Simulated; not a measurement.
# Field gradients at the nuclei of LaOF

```yaml
crystal:
  lattice:
    - [4.08470, 0.00000, 0.00000]
    - [0.00000, 4.08470, 0.00000]
    - [0.00000, 0.00000, 5.82950]
  atoms:
    - { symbol: La, position: [0.50000, 0.00000, 0.78490] }
    - { symbol: La, position: [0.00000, 0.50000, 0.21510] }
    - { symbol: O, position: [0.00000, 0.00000, 0.00000] }
    - { symbol: O, position: [0.50000, 0.50000, 0.00000] }
    - { symbol: F, position: [0.00000, 0.00000, 0.50000] }
    - { symbol: F, position: [0.50000, 0.50000, 0.50000] }
```

Atoms are numbered in the order listed.

Conventional cell: a = 4.085 Å, b = 4.085 Å, c = 5.830 Å, α = 90.00°, β = 90.00°, γ = 90.00°. La (atom 1) has 4 O at 2.40 Å and 4 F at 2.63 Å as nearest neighbours. O (atom 3) is surrounded by 4 La at 2.40 Å. Around F (atom 5) lie 4 La at 2.63 Å and 4 F at 2.89 Å and 2 O at 2.91 Å.

The cell is COD entry 7037053, as deposited and not checked against the literature; nothing was relaxed.

Methods: DFT, PBE, all-electron PAW with datasets made for the crystal, scalar-relativistic; DFT, PBE, PAW with the program's default frozen-core files, scalar-relativistic.

For the crystal-made all-electron datasets (AE datasets): a Γ-centred 6×6×4 k mesh, Fermi–Dirac smearing of 0.02 eV, cutoff 360 eV (chosen by the program for this cell), no spin polarisation. PAW takes a cutoff of 420 eV at this cell. The runs share mesh, smearing and spin set-up.

No spin–orbit coupling: at heavy atoms the gradients can be off by tens of per cent for that reason.

Vzz is the principal value of largest size of the traceless field-gradient tensor, in 10²¹ V/m², and η = (Vxx − Vyy)/Vzz with |Vzz| ≥ |Vyy| ≥ |Vxx|.

| site | site symmetry | Vzz (η), AE datasets | Vzz (η), PAW |
| --- | --- | --- | --- |
| La1 | 4mm | 3.73 (η = 0.00) | 3.70 (η = 0.00) |
| O3 | -4m2 | -0.03 (η = 0.00) | -0.04 (η = 0.00) |
| F5 | -4m2 | 0.13 (η = 0.00) | 0.13 (η = 0.00) |

The Cartesian tensor at La1 from AE datasets, in 10²¹ V/m²:

```
-1.87  0.00  0.00
 0.00 -1.87  0.00
 0.00  0.00  3.73
```

Run times: of two timed runs behind this (inputs of 6 atoms), the shorter needed 18 s of wall time and the longer 24 s, on 2 threads (processor not recorded). The program was a development build.
